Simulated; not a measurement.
# A run on Bi2Te3 that went wrong

The input below was meant for crystalline Bi2Te3, with r2SCAN, plane waves and PAW.

```yaml
crystal:
  lattice:
    - [2.2085012539, 1.2750787934, 9.94667]
    - [-2.2085012539, 1.2750787934, 9.94667]
    - [0.0, -2.5501575869, 9.94667]
  atoms:
    - { symbol: Bi, position: [0.812, 0.812, 0.812] }
    - { symbol: Bi, position: [0.402, 0.402, 0.402] }
    - { symbol: Te, position: [0.611, 0.611, 0.611] }
    - { symbol: Te, position: [0.2, 0.2, 0.2] }
    - { symbol: Te, position: [0.0, 0.0, 0.0] }
basis:
  ecutwfc: 500
kpoints:
  mp_grid: { grid: [12, 12, 12] }
hamiltonian:
  xc: r2scan
  hubbard: { sites: [{ species: Fe, l: d, u_eff: 4.0 }] }
scf:
  occupations: { method: gaussian, width: 0.1 }
output:
  forces: true
  stress: true
  eigenvalues: true
```

Command:

```bash
dft run input.yaml --threads 1 --pin off --max-ram 2560MiB --backend cpu --events-out ev --progress --plain --runs-dir out
```

Output, shortened:

```text
Error: inconsistent input (hamiltonian.hubbard.sites[].species, crystal.atoms): hamiltonian.hubbard: Fe is not a species of this cell
```

Task: Which fault does the input hold?
A. No empty bands beside a smearing
B. A cutoff meant in rydberg typed as eV
C. Plain mixing at a large step in a long cell
D. Lattice vectors converted from bohr twice
E. A Hubbard U on a species that isn't in the cell

Result: E. The entry names no atom of the cell. The cure is the entry removed.

Fix:

```diff
 hamiltonian:
-  hubbard: { sites: [{ species: Fe, l: d, u_eff: 4.0 }] }
```

With the mended input the run converges and gives a largest force of 1.358 eV/Å, a pressure of 0.98 GPa.

The mended run took 8.7 min on 1 thread of Intel(R) Xeon(R) Processor @ 2.50GHz (Skylake/Cascade Lake), with other jobs on the host, peak memory 1.6 GiB.

This form isn't the usual stable structure of the compound.